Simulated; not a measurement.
**179Hf nuclear quadrupole resonance in Hf₃N₄**

Cell: a computed structure from the Materials Project (it need not be an observed phase), taken as it stands.

Space group Fd-3m:1 (No. 227); a = 9.0170 Å.

| site | Wyckoff | site symmetry | x | y | z |
| --- | --- | --- | --- | --- | --- |
| Hf1 | 16d | .-3m | 0.3750 | 0.3750 | 0.6250 |
| Hf3 | 8a | -43m | 0.7500 | 0.7500 | 0.2500 |
| N | 32e | .3m | 0.6328 | 0.6328 | 0.8672 |

One atom of each set is listed; the run and its k-mesh use a cell of 14 atoms with edges of 6.38, 6.38, 6.38 Å.

Method: Kohn–Sham DFT, PBE, plane waves and PAW (field gradients read without the response of the frozen cores, which leaves them typically 4 to 6 % off), scalar-relativistic, 420 eV cutoff, Γ-centred 6×6×6 k-points, Fermi–Dirac smearing 0.02 eV.

179Hf: I = 9/2, Q = 3793 mb (year-2017 value). Static lattice, zero field.

Task: The simulated lines lie at 28.7, 57.5, 86.2, 115.0 MHz. What are |C_Q|, η and |V_zz| at Hf?

Result: For I = 9/2 and η = 0 the lines are |C_Q|/24 times 1, 2, 3 and 4; η shifts the lowest up most. Sites with |C_Q| under 0.05 MHz are left out. Here |C_Q| = 690 MHz, η = 0.00 and |V_zz| = 7.52 × 10²¹ V/m². The calculation gives V_zz negative; the lines don't show the sign. The site has 6 N at 2.19 Å.

An axis of threefold or higher order runs through Hf1, so V_zz lies along it and η is zero.

At this cell the PBE pressure is 5 GPa, so with PBE the cell would grow if it were relaxed. The entry's cell may itself be off. Without spin–orbit coupling the gradients at and beside Hf can be off by some per cent, at some sites by more.

The run took 22 s of wall time (22 s of CPU time) and 0.65 GiB at its peak, on 1 thread of Intel Xeon Platinum 8488C (Sapphire Rapids) (x86_64; 16 cores open to the job, memory cap 3.0 GiB, no GPU), a shared host with a load of 0.2 a core.
